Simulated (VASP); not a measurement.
# AlAs (F-43m) in VASP: further runs

Runs on AlAs. Level: PBE. Tasks: dielectric tensor.

All numbers are computed with VASP 6.6.1; they aren't measurements. Logs are shortened: lines on timing, memory, paths and dates and some standing lists are left out, and cuts for length are marked.

### 1 Starting point

Symmetry: F-43m, No. 216, cubic system. The conventional cell has a = 5.661 Å, b = 5.661 Å, c = 5.661 Å, α = 90.00°, β = 90.00°, γ = 90.00°. Around As (site symmetry -43m) lie 4 Al at 2.45 Å. Al (site symmetry -43m) is surrounded by 4 As at 2.45 Å.

### 2 Dielectric tensor, PBE

Input file INCAR:

```
SYSTEM = AlAs
  ALGO = Normal
  EDIFF = 1E-8
  ENCUT = 350
  GGA = PE
  ISIF = 2
  ISMEAR = 0
  LASPH = .TRUE.
  LCHARG = .FALSE.
  LEPSILON = .TRUE.
  LREAL = .FALSE.
  LWAVE = .FALSE.
  NELM = 100
  PREC = Accurate
  SIGMA = 0.01
```

Input file KPOINTS:

```
k-points
0
G
  10 10 10
  0 0 0
```

Input file POSCAR:

```
AlAs
1.0
    0.0000000000      2.8304000000      2.8304000000
    2.8304000000      0.0000000000      2.8304000000
    2.8304000000      2.8304000000      0.0000000000
As Al
1 1
Direct
    0.7500000000      0.7500000000      0.7500000000
    0.0000000000      0.0000000000      0.0000000000
```

Potentials or basis: VASP PAW PBE potentials, release 64 (As, Al).

Launch:

```sh
> cat potpaw_PBE.64/As/POTCAR potpaw_PBE.64/Al/POTCAR > POTCAR
> mpirun -np 1 vasp_std > vasp.out
```

OUTCAR:

```text
SYSTEM = AlAs
   EDIFF = 1E-8
   ENCUT = 350
   GGA = PE
   ISIF = 2
   ISMEAR = 0
   LASPH = .TRUE.
   LEPSILON = .TRUE.
   LREAL = .FALSE.
   NELM = 100
   PREC = Accurate

 Found     47 irreducible k-points:

 Following reciprocal coordinates:
            Coordinates               Weight
  0.000000  0.000000  0.000000      1.000000
  0.100000  0.000000  0.000000      8.000000
  0.200000  0.000000  0.000000      8.000000
  0.300000  0.000000  0.000000      8.000000
  0.400000  0.000000  0.000000      8.000000
  0.500000  0.000000  0.000000      4.000000
   k-points           NKPTS =     47   k-points in BZ     NKDIM =     47   number of bands    NBANDS=      8
   number of dos      NEDOS =    301   number of ions     NIONS =      2
   total plane-waves  NPLWV =  13824
   dimension x,y,z NGX =    24 NGY =   24 NGZ =   24
   dimension x,y,z NGXF=    48 NGYF=   48 NGZF=   48
   ions per type =               1   1
   NGX,Y,Z   is equivalent  to a cutoff of   9.97,  9.97,  9.97 a.u.
   NGXF,Y,Z  is equivalent  to a cutoff of  19.94, 19.94, 19.94 a.u.
 SYSTEM =  AlAs
   PREC   = accura    normal or accurate (medium, high low for compatibility)
   ISTART =      0    job   : 0-new  1-cont  2-samecut
   ICHARG =      2    charge: 1-file 2-atom 10-const
   ISPIN  =      1    spin polarized calculation?
   LNONCOLLINEAR =      F non collinear calculations
   LSORBIT =      F    spin-orbit coupling
   LASPH  =      T    aspherical Exc in radial PAW
   ENCUT  =  350.0 eV  25.72 Ry    5.07 a.u.   6.11  6.11  6.11*2*pi/ulx,y,z
   NELM   =    100;   NELMIN=  2; NELMDL= -5     # of ELM steps
   EDIFF  = 0.1E-07   stopping-criterion for ELM
   LREAL  =      F    real-space projection
   EDIFFG = 0.1E-06   stopping-criterion for IOM
   NSW    =      0    number of steps for IOM
   IBRION =     -1    ionic relax: 0-MD 1-quasi-New 2-CG
   NFREE  =      0    steps in history (QN), initial steepest desc. (CG)
   ISIF   =      2    stress and relaxation
   ISYM   =      2    0-nonsym 1-usesym 2-fastsym
   POTIM  = 0.5000    time-step for ionic-motion
   TEBEG  =    0.0;   TEEND  =   0.0 temperature during run
   PSTRESS=    0.0 pullay stress
   NELECT =       8.0000    total number of electrons
   NUPDOWN=      -1.0000    fix difference up-down
   EMIN   =  10.00;   EMAX   =-10.00  energy-range for DOS
   EFERMI =   0.00;   METHOD = LEGACY
   ISMEAR =     0;   SIGMA  =   0.01  broadening in eV -4-tet -1-fermi 0-gaus
   EFERMI_NEDOS =   21; number of points for ismear=-14 and -15
   IALGO  =     38    algorithm
   IMIX   =      4    mixing-type and parameters
     AMIX     =   0.40;   BMIX     =  1.00
     AMIX_MAG =   1.60;   BMIX_MAG =  1.00
  volume/ion in A,a.u.               =      22.67       153.02
  Fermi-wavevector in a.u.,A,eV,Ry     =   0.918150  1.735052 11.469706  0.843000
  Thomas-Fermi vector in A             =   2.043199
   LORBIT       =      0    0 simple, 1 ext, 2 COOP (PROOUT), +10 PAW based schemes
   GGA     = PE    functional components
   LHFCALC =     F    Hartree Fock is set to
   AEXX    =    0.0000 exact exchange contribution
   IVDW    =     0    specifies the selected vdW correction
   LEPSILON=     T    determine dielectric tensor
   LRPA    =     F    only Hartree local field effects (RPA)
 non-spin polarized calculation
 Gauss-broadening in eV      SIGMA  =   0.01
  energy-cutoff  :      350.00
  volume of cell :       45.35
 maximum number of plane-waves:       692
   NGX = 13   NGY = 13   NGZ = 13

--------------------------------------- Ionic step        1  -------------------------------------------

 number of electron       8.0000001 magnetization

 E-fermi :   3.9494     XC(G=0):  -9.0420

 val. band max:        3.8896268726   @ k =   0.0000   0.0000   0.0000
 cond. band min:       5.3244539677   @ k =   0.5000   0.5000   0.0000
 fundamental gap:      1.4348270951
 Fermi energy:         3.9494051846

 k-point     1 :       0.0000    0.0000    0.0000
  band No.  band energies     occupation
      1      -7.9760      2.00000
      2       3.8896      2.00000
      3       3.8896      2.00000
      4       3.8896      2.00000
      5       5.9503      0.00000
      6       8.1770      0.00000
      7       8.1770      0.00000
      8       8.1770      0.00000

 k-point     2 :       0.1000    0.0000    0.0000
  band No.  band energies     occupation
      1      -7.8775      2.00000
      2       2.8571      2.00000
      3       3.7818      2.00000
      4       3.7818      2.00000
      5       6.5847      0.00000
      6       8.3689      0.00000
      7       8.3689      0.00000
      8       8.3843      0.00000

 k-point     3 :       0.2000    0.0000    0.0000
  band No.  band energies     occupation
      1      -7.5952      2.00000
      2       1.2641      2.00000
      3       3.5392      2.00000
      4       3.5392      2.00000
      5       6.6549      0.00000
      6       8.7171      0.00000
      7       8.7171      0.00000
      8       9.5730      0.00000

 k-point     4 :       0.3000    0.0000    0.0000
  band No.  band energies     occupation
      1      -7.1788      2.00000
      2      -0.1903      2.00000
      3       3.2930      2.00000
      4       3.2930      2.00000
      5       6.3528      0.00000
      6       8.7925      0.00000
      7       8.7925      0.00000
      8      11.0505      0.00000

 k-point     5 :       0.4000    0.0000    0.0000
  band No.  band energies     occupation
      1      -6.7528      2.00000
      2      -1.2651      2.00000
      3       3.1233      2.00000
      4       3.1233      2.00000
      5       6.1167      0.00000
      6       8.6489      0.00000
      7       8.6489      0.00000
      8      11.6455      0.00000

 k-point     6 :       0.5000    0.0000    0.0000
  band No.  band energies     occupation
      1      -6.5550      2.00000
      2      -1.6826      2.00000
      3       3.0639      2.00000
      4       3.0639      2.00000
      5       6.0331      0.00000
      6       8.5705      0.00000
      7       8.5705      0.00000
      8      11.6403      0.00000

 [... further k-points ...]

  FORCE on cell =-STRESS in cart. coord.  units (eV):
  Direction    XX          YY          ZZ          XY          YZ          ZX
  --------------------------------------------------------------------------------------
  -------------------------------------------------------------------------------------
  Total        0.7775885      0.7775885      0.7775885      0.0000000      0.0000000      0.0000000
  in kB       27.4717915     27.4717915     27.4717915      0.0000000      0.0000000      0.0000000
  external PRESSURE =      27.4717915 kB  Pullay stress =       0.0000000 kB

 VOLUME and BASIS-vectors are now :
 -----------------------------------------------------------------------------
  energy-cutoff  :      350.00
  volume of cell :       45.35
      direct lattice vectors                 reciprocal lattice vectors
     0.000000000  2.830400000  2.830400000    -0.176653477  0.176653477  0.176653477
     2.830400000  0.000000000  2.830400000     0.176653477 -0.176653477  0.176653477
     2.830400000  2.830400000  0.000000000     0.176653477  0.176653477 -0.176653477

 POSITION                                       TOTAL-FORCE (eV/Angst)
 -----------------------------------------------------------------------------------
      4.24560      4.24560      4.24560         0.000000      0.000000      0.000000
      0.00000      0.00000      0.00000        -0.000000     -0.000000     -0.000000
 -----------------------------------------------------------------------------------
    total drift:                                0.000002      0.000002      0.000002

  FREE ENERGIE OF THE ION-ELECTRON SYSTEM (eV)
  ---------------------------------------------------
  free  energy   TOTEN  =        -9.3731830727 eV

  energy  without entropy=       -9.3731830727  energy(sigma->0) =       -9.37318307

 HEAD OF MICROSCOPIC STATIC DIELECTRIC TENSOR (INDEPENDENT PARTICLE, excluding Hartree and local field effects)
 ------------------------------------------------------
           9.996811    -0.000000     0.000000
           0.000000     9.996811    -0.000000
           0.000000     0.000000     9.996811
 ------------------------------------------------------

 Free energy of the ion-electron system (eV)
  ---------------------------------------------------
  ---------------------------------------------------
  free energy    TOTEN  =        -1.16807809 eV

  energy without entropy =       -1.16807809

------------------------ aborting loop because EDIFF is reached ----------------------------------------

--------------------------------------- Ionic step        2  -------------------------------------------

------------------------ aborting loop because EDIFF is reached ----------------------------------------

--------------------------------------- Ionic step        3  -------------------------------------------

 Free energy of the ion-electron system (eV)
  ---------------------------------------------------
  ---------------------------------------------------
  free energy    TOTEN  =        -1.16807826 eV

  energy without entropy =       -1.16807826

------------------------ aborting loop because EDIFF is reached ----------------------------------------

 PIEZOELECTRIC TENSOR FIELD DIRECTION 3  (e Angst)
 -----------------------------------------------------------------------------
    -0.00071  1.87191  0.00000           (  0.00000 -0.04523  0.00000)
     1.87191 -0.00071  0.00000           ( -0.04523  0.00000  0.00000)
     0.00000  0.00000 -0.00040           (  0.00000  0.00000  0.00000)

 PIEZOELECTRIC TENSOR FIELD DIRECTION 3  (C/m^2)
 -----------------------------------------------------------------------------
    -0.00025  0.66134  0.00000
     0.66134 -0.00025  0.00000
     0.00000  0.00000 -0.00014

 MACROSCOPIC STATIC DIELECTRIC TENSOR (including local field effects in DFT)
 ------------------------------------------------------
           9.441720     0.000000     0.000000
           0.000000     9.441720     0.000000
           0.000000    -0.000000     9.441720
 ------------------------------------------------------

 PIEZOELECTRIC TENSOR (including local field effects)  for field in x, y, z        (e  Angst)
          XX          YY          ZZ          XY          YZ          ZX
  --------------------------------------------------------------------------------
  x    -0.00000     0.00000     0.00000     0.00000     1.87548     0.00000
  y    -0.00000     0.00000     0.00000     0.00000     0.00000     1.87548
  z     0.00000    -0.00000     0.00000     1.87548     0.00000     0.00000

 PIEZOELECTRIC TENSOR (including local field effects)  for field in x, y, z        (C/m^2)
          XX          YY          ZZ          XY          YZ          ZX
  --------------------------------------------------------------------------------
  x    -0.00000     0.00000     0.00000     0.00000     0.66260     0.00000
  y    -0.00000     0.00000     0.00000     0.00000     0.00000     0.66260
  z     0.00000    -0.00000     0.00000     0.66260     0.00000     0.00000

 BORN EFFECTIVE CHARGES (including local field effects) (in |e|, cummulative output)
 ---------------------------------------------------------------------------------
 ion    1
    1    -2.12669     0.00000     0.00000
    2     0.00000    -2.12669     0.00000
    3     0.00000    -0.00000    -2.12669
 ion    2
    1     2.12669    -0.00000    -0.00000
    2     0.00000     2.12669     0.00000
    3    -0.00000     0.00000     2.12669
```

Run time: 46 s. Hardware: 1 thread of Intel Xeon 6975P-C (Granite Rapids), shared host; peak memory 0.21 GiB.

The run converged, but some of its settings lie outside the range that counts as converged, so its numbers aren't taken as properties of the crystal.

What came out:

```
Band gap on the k mesh                  : 1.43 eV, indirect (least direct gap 2.06 eV)
Electronic dielectric tensor (diagonal) : 9.44
Born charges (mean of the diagonal)     : As -2.13; Al +2.13 e
```

### 3 Dielectric tensor, PBE

INCAR, as its differences from that of step 2:

```diff
@@ -2,3 +2,3 @@
   ALGO = Normal
-  EDIFF = 1E-8
+  EDIFF = 1E-5
   ENCUT = 350
```

KPOINTS is that of step 2.

POSCAR is that of step 2.

Potentials or basis: VASP PAW PBE potentials, release 64 (As, Al).

Launch:

```sh
> cat potpaw_PBE.64/As/POTCAR potpaw_PBE.64/Al/POTCAR > POTCAR
> mpirun -np 1 vasp_std > vasp.out
```

OUTCAR:

```text
SYSTEM = AlAs
   EDIFF = 1E-5
   ENCUT = 350
   GGA = PE
   ISIF = 2
   ISMEAR = 0
   LASPH = .TRUE.
   LEPSILON = .TRUE.
   LREAL = .FALSE.
   NELM = 100
   PREC = Accurate

 Found     47 irreducible k-points:

 Following reciprocal coordinates:
            Coordinates               Weight
  0.000000  0.000000  0.000000      1.000000
  0.100000  0.000000  0.000000      8.000000
  0.200000  0.000000  0.000000      8.000000
  0.300000  0.000000  0.000000      8.000000
  0.400000  0.000000  0.000000      8.000000
  0.500000  0.000000  0.000000      4.000000
   k-points           NKPTS =     47   k-points in BZ     NKDIM =     47   number of bands    NBANDS=      8
   number of dos      NEDOS =    301   number of ions     NIONS =      2
   total plane-waves  NPLWV =  13824
[... 203 lines left out ...]
    -0.00025  0.66132  0.00000
     0.66132 -0.00025  0.00000
     0.00000  0.00000 -0.00014

 MACROSCOPIC STATIC DIELECTRIC TENSOR (including local field effects in DFT)
 ------------------------------------------------------
           9.441193     0.000000    -0.000000
          -0.000000     9.441193     0.000000
           0.000000    -0.000000     9.441193
 ------------------------------------------------------

 PIEZOELECTRIC TENSOR (including local field effects)  for field in x, y, z        (e  Angst)
          XX          YY          ZZ          XY          YZ          ZX
  --------------------------------------------------------------------------------
  x     0.00000    -0.00000    -0.00000     0.00000     1.87543     0.00000
  y     0.00000     0.00000     0.00000     0.00000     0.00000     1.87543
  z    -0.00000    -0.00000    -0.00000     1.87543     0.00000     0.00000

 PIEZOELECTRIC TENSOR (including local field effects)  for field in x, y, z        (C/m^2)
          XX          YY          ZZ          XY          YZ          ZX
  --------------------------------------------------------------------------------
  x     0.00000    -0.00000    -0.00000     0.00000     0.66258     0.00000
  y     0.00000     0.00000     0.00000     0.00000     0.00000     0.66258
  z    -0.00000    -0.00000    -0.00000     0.66258     0.00000     0.00000

 BORN EFFECTIVE CHARGES (including local field effects) (in |e|, cummulative output)
 ---------------------------------------------------------------------------------
 ion    1
    1    -2.12674    -0.00000     0.00000
    2     0.00000    -2.12674     0.00000
    3    -0.00000     0.00000    -2.12674
 ion    2
    1     2.12674     0.00000    -0.00000
    2    -0.00000     2.12674     0.00000
    3     0.00000    -0.00000     2.12674
```

Wall time 36 s (1 thread of Intel Xeon 6975P-C (Granite Rapids), shared host); peak memory 0.22 GiB.

The run converged, but some of its settings lie outside the range that counts as converged, so its numbers aren't taken as properties of the crystal.

What came out:

* Band gap on the k mesh: 1.43 eV, indirect (least direct gap 2.06 eV)
* Electronic dielectric tensor (diagonal): 9.44
* Born charges (mean of the diagonal): As -2.13; Al +2.13 e

### 4 The reference run

An earlier run on the cell as given: functional PBE; potentials or basis VASP PAW PBE potentials, release 64 (As, Al); cutoff 520 eV; k mesh 8 × 8 × 8; occupations fermi-dirac, width 0.05 eV; no spin polarisation.

* Pressure: 2.8 GPa
* Band gap on the k mesh: 1.43 eV, indirect (least direct gap 2.06 eV)
